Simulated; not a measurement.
# RbAu: how the free axis answers a strain

RbAu, Pm-3m, a = 3.902 Å. The structure is a COD entry; whether it is the stable form wasn't checked. The program: LDA, PAW, 420 eV, Γ-centred 14×14×14 mesh on 2 atoms, Gaussian smearing 0.10 eV; no spin polarisation. Series: uniaxial strain along a, with b, c and atoms relaxed; x is the strain in per cent. y is the change of c in per cent of 3.902 Å.

| x (%) | y (%) |
| --- | --- |
| -4.5 | ? |
| -3.0 | 1.19 |
| -1.5 | 0.59 |
| 0.0 | 0.00 |
| 1.5 | -0.64 |
| 3.0 | -1.27 |
| 4.5 | -1.90 |

Fit y = c1 x + c2 x² to the other rows, say what c1 measures, and predict the missing y.

Least squares on the rows shown. y = −0.4080 x − 0.003657 x². So −c1 = 0.408 is Poisson's ratio for this pair of axes. At x = -4.5 the fit asked for gives 1.76 %. The run gave 1.78 %, so the fit is 0.02 % too low, within twice the rms miss on the fitted rows (0.01 %).

Spin–orbit coupling is left out, which can shift energies with elements as heavy as these.

Cost: 7 runs of about 6.9 core-minutes in all, on Arm Neoverse V1 (shared hosts).